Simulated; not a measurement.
# SiS2: levels along high-symmetry lines

```
Si S
1.0
    -2.71000    2.71000    4.35900
     2.71000   -2.71000    4.35900
     2.71000    2.71000   -4.35900
Si S
2 4
Direct
  0.00000 0.00000 0.00000
  0.75000 0.25000 0.50000
  0.37500 0.35220 0.47720
  0.64780 0.12500 0.02280
  0.87500 0.89780 0.52280
  0.10220 0.62500 0.97720
```

Atoms are numbered in the order listed.

The cell is COD entry 1528804, as deposited and not checked against the literature; nothing was relaxed.

The calculation used DFT, PBE, all-electron LAPW, scalar-relativistic.

Numerical set-up: a Γ-centred 5×5×6 k mesh, Fermi–Dirac smearing of 0.03 eV, basis error target 1 meV/atom, no spin polarisation; this mesh doesn't keep the crystal's whole symmetry, which leaves small spurious terms.

Points in fractions of the reciprocal vectors of this cell: Γ (0, 0, 0), X (0, 0, 0.5), P (0.25, 0.25, 0.25), N (0, 0.5, 0), M (0.5, 0.5, -0.5), S (0.347, 0.653, -0.347), S0 (-0.347, 0.347, 0.347). The path joins them by straight lines in the order Γ–X–P–N–Γ–M–S–S0–Γ; legs that retrace an earlier one aren't tabulated. Energies are in eV from the top of the valence band.

Metal or insulator at this level of theory?

An insulator or semiconductor: gap 2.97 eV, indirect from S (0.347, 0.653, -0.347) to Γ.

Tabulate bands 36 to 43, counted from the lowest band of the run, along the path.


```tsv
k (1/Å)	point	band 36	band 37	band 38	band 39	band 40	band 41	band 42	band 43
0.00	Γ	-1.51	-1.51	-0.46	-0.46	-0.12	2.97	4.17	4.28
0.20		-1.50	-1.44	-0.80	-0.51	-0.29	3.21	4.43	4.52
0.41		-1.47	-1.33	-0.73	-0.69	-0.58	3.59	4.46	4.86
0.61		-1.54	-0.95	-0.92	-0.41	-0.33	3.82	4.06	4.64
0.82	X	-1.88	-0.80	-0.80	-0.19	-0.19	3.79	3.79	4.63
0.91		-1.89	-0.79	-0.79	-0.22	-0.22	3.80	3.80	4.64
1.00		-1.92	-0.75	-0.75	-0.30	-0.30	3.84	3.84	4.62
1.09		-1.95	-0.67	-0.67	-0.42	-0.42	3.90	3.90	4.57
1.18	P	-1.97	-0.61	-0.61	-0.50	-0.50	3.93	3.93	4.53
1.32		-1.97	-0.78	-0.66	-0.42	-0.40	3.82	3.99	4.47
1.47		-2.04	-0.95	-0.81	-0.36	-0.30	3.77	4.08	4.65
1.61		-2.17	-1.02	-0.99	-0.32	-0.29	3.78	4.34	4.56
1.76	N	-2.32	-1.07	-1.03	-0.32	-0.31	3.79	4.52	4.52
1.93		-1.96	-1.44	-0.81	-0.51	-0.23	3.89	4.33	4.62
2.10		-1.69	-1.59	-0.92	-0.53	-0.29	3.75	4.24	4.61
2.27		-1.56	-1.41	-0.72	-0.50	-0.21	3.19	4.28	4.45
2.44	Γ	-1.51	-1.51	-0.46	-0.46	-0.12	2.97	4.17	4.28
2.62		-1.49	-1.49	-0.52	-0.52	-0.42	3.28	4.17	4.39
2.80		-1.55	-1.55	-1.06	-0.56	-0.56	4.05	4.05	4.09
2.98		-1.81	-1.81	-1.69	-0.38	-0.38	3.50	3.73	3.80
3.16	M	-1.97	-1.86	-1.86	-0.25	-0.25	3.40	3.40	3.47
3.25		-1.88	-1.85	-1.64	-0.29	-0.23	3.26	3.46	3.50
3.34		-1.81	-1.80	-1.33	-0.38	-0.15	3.18	3.58	3.62
3.43		-1.81	-1.74	-1.01	-0.51	-0.07	3.19	3.69	3.85
3.52	S	-1.90	-1.63	-0.73	-0.68	0.00	3.31	3.82	4.07
3.73		-2.14	-1.43	-0.79	-0.45	-0.11	3.68	4.05	4.29
3.94		-2.32	-1.07	-1.03	-0.32	-0.31	3.79	4.52	4.52
4.16		-2.14	-1.43	-0.79	-0.45	-0.11	3.68	4.05	4.29
4.37	S0	-1.90	-1.63	-0.73	-0.68	0.00	3.31	3.82	4.07
4.57		-1.89	-1.24	-1.05	-0.47	-0.10	3.79	4.10	4.34
4.77		-1.75	-1.43	-0.79	-0.73	-0.34	3.85	4.47	4.55
4.97		-1.60	-1.36	-0.81	-0.52	-0.26	3.23	4.39	4.54
5.17	Γ	-1.51	-1.51	-0.46	-0.46	-0.12	2.97	4.17	4.28
```

Kohn–Sham gaps of semilocal functionals usually fall short of measured ones.

Time and hardware: the run behind this (6 atoms in its input) took 46 s of wall time on 2 threads (processor not recorded). The program was a development build.
